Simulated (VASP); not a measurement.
Runs of VASP 6.6.1 on SrCrO3. The structure is cubic, space group Pm-3m (No. 221). The conventional cell has a = 3.893 Å, b = 3.893 Å, c = 3.893 Å, α = 90.00°, β = 90.00°, γ = 90.00°. Around Sr (site symmetry m-3m) lie 12 O at 2.75 Å. Around Cr (site symmetry m-3m) lie 6 O at 1.95 Å. O (site symmetry 4/mmm) is surrounded by 2 Cr at 1.95 Å. The cell comes from a database or a generator and needn't be the stable form of this composition.

```csv
task,level,potentials or basis,spin,U,cell,cutoff (eV),smearing,LDAUTYPE,hund's J,other keys,gap on the mesh (eV),pressure (GPa),moment (μB)
optical spectrum,RPBE+D3+U,"VASP PAW PBE potentials, release 64 (Sr_sv, Cr_pv, O)","collinear, random start","Cr d U = 7 eV, J = 1.0 eV",as given,520,tetrahedron,1,1,-,none,(a),2.00
single point,PBE,"VASP PAW PBE potentials, release 54 (Sr_sv, Cr_pv, O)","collinear, ferromagnetic start",-,as given,520,gaussian 0.02 eV,-,-,-,none,-5.5,2.00
single point,LDA+U,"VASP PAW LDA potentials, release 64 (Sr_sv, Cr_pv, O)","collinear, ferromagnetic start",Cr d U = 6.2 eV,as given,520,gaussian 0.1 eV,-,-,-,none,(b),2.00
density of states,r2SCAN+rVV10+U,"VASP PAW PBE potentials, release 64 (Sr_sv, Cr, O)","collinear, ferromagnetic start","Cr d U = 5 eV, J = 0.5 eV",volume scaled by 1.25,500,tetrahedron,2,0.5,NBANDS = 21,none,-19.4,2.00
single point,PBE,"VASP PAW PBE potentials, release 64 (Sr_sv, Cr_pv, O)","collinear, ferromagnetic start",-,as given,520,fermi-dirac 0.05 eV,-,-,-,none,-5.4,2.00
single point,PBEsol+D4+U,"VASP PAW PBE potentials, release 54 (Sr_sv, Cr_pv, O)","collinear, ferromagnetic start",Cr d U = 7 eV,cell strained at random at fixed volume,520,fermi-dirac 0.1 eV,-,-,-,none,0.9,2.05
```

Alike in all rows: k mesh 7 × 7 × 7.

**Question.** Fill in the values left out.

**Answer.** (a) 11.0; (b) -6.5.

Caveats: a cell with one magnetic atom can't hold antiferromagnetic order, which such compounds often take; the PAW data sets were made with another functional, which shifts forces and pressure a little (some runs); pairwise dispersion overbinds metals, which lowers pressure and volume (some runs); tetrahedron occupations give inexact forces and stress in metals (some runs); semilocal functionals often make such compounds metallic where correlation or magnetic order opens a gap, which also shifts bond lengths (some runs).

A k mesh can miss the band edges, and the runs leave out spin-orbit coupling on Sr.

A gap of «none» marks a metal or a gap under the smearing width.

The runs don't all hold the same shells in valence.

Time and hardware: 6 timed runs behind this (inputs of 5 atoms) needed 51 s to 7.4 min of wall time each (median 67 s), on one MPI rank of Intel Xeon 6975P-C (Granite Rapids). Among them: PBE single point (2 runs), 51 to 61 s each; LDA+U single point, 57 s; PBEsol+D4+U single point, 7.4 min. This isn't a like-for-like benchmark. The hosts were shared with other jobs.
